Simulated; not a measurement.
## Zone-centre modes in Ca$_{4}$Sb$_{2}$O

Level of theory: DFT PBEsol, scalar-relativistic, plane waves, PAW. Cutoff 420 eV, Γ-centred 8×8×8 k-points, Gaussian smearing of 0.05 eV. No spin polarisation.

Zero of the scan (relaxed at this level; it needn't be the usual structure):

```xyz
7
Lattice="-2.3199 2.3199 8.0618 2.3199 -2.3199 8.0618 2.3199 2.3199 -8.0618" Properties=species:S:1:pos:R:3 pbc="T T T"
Ca    0.0000    2.3199    0.0000
Ca    2.3199    0.0000    0.0000
Ca    0.0000    0.0000    5.4032
Ca    0.0000    0.0000   10.7205
Sb    0.0000    0.0000    2.2490
Sb    0.0000    0.0000   13.8747
O     0.0000    0.0000    8.0618
```

Harmonic modes by finite displacements of 0.02 Å, without the LO–TO term.

(1) At this geometry, is the structure stable against these modes?

(2) List the wavenumbers in cm⁻¹.

Results:

(1) Yes: no mode is imaginary beyond 10 cm⁻¹, and only the three translations lie near zero.

(2) 0, 0, 0, 74, 80, 80, 123, 132, 132, 146, 146, 149, 149, 160, 160, 168, 246, 246, 296, 343, 343.

Cost: 1 run of about 21 core-minutes, on Arm Neoverse N1 (shared hosts).